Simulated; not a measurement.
TaW:

```
W Ta
1.0
     1.61413   -2.30703    0.00000
     1.61413    2.30703    0.00000
     0.00000    0.00000    4.52140
W Ta
1 1
Direct
  0.50000 0.50000 0.50000
  0.00000 0.00000 0.00000
```

The cell comes from a database or a generator and needn't be the stable form of this composition.

* Program: an electronic-structure code
* Task: relaxation of cell and atoms
* Functional: PBEsol
* Dispersion: D4
* Potentials or basis: built-in PAW
* Cutoff: 420 eV (not typed: the program's choice for these potentials)
* k mesh: 10 × 10 × 6
* Occupations: fermi-dirac, width 0.05 eV
* Spin: no spin polarisation

At the start: volume 16.84 Å³/atom.

Task: How do energy, volume and symmetry change on relaxing?

Result: It ends after 6 steps and the volume is 16.34 Å³/atom (-2.9 %); space group Cmmm (No. 65, to 0.05 Å).

The path:
```tsv
step	energy change (eV)	largest force (eV/Å)	volume (Å³)
1	0.0000	0.0000	33.67
2	-0.0239	0.0000	32.82
3	-0.0244	0.0000	32.68
4	-0.0245	0.0000	32.69
5	-0.0245	0.0000	32.69
6	-0.0241	0.0000	32.69
```

Final structure:
```xyz
2
Lattice="1.6018 -2.2751 0.0000 1.6018 2.2751 0.0000 0.0000 0.0000 4.4852" Properties=species:S:1:pos:R:3 pbc="T T T"
W     1.6018    0.0000    2.2426
Ta    0.0000    0.0000    0.0000
```

Caveat: the plane-wave basis is chosen anew once the cell has moved, so the energies of steps on either side of that aren't comparable; pairwise dispersion overbinds metals, which lowers pressure and volume; the PAW data sets come from PBE, with cores solved anew for the run's functional, which leaves a small shift of forces and pressure.

Cost: the PBEsol+D4 cell relaxation behind this (2 atoms in its input) took 35 s (wall time) on 2 threads of AMD EPYC (Zen 3), with a peak memory of 0.41 GiB. Launch command: `dft run input.yaml --threads 2 --pin off --max-ram 5632MiB --backend cpu --events-out ev --progress --plain --runs-dir out`. The host was shared, so the time is rough. The program was a development build.
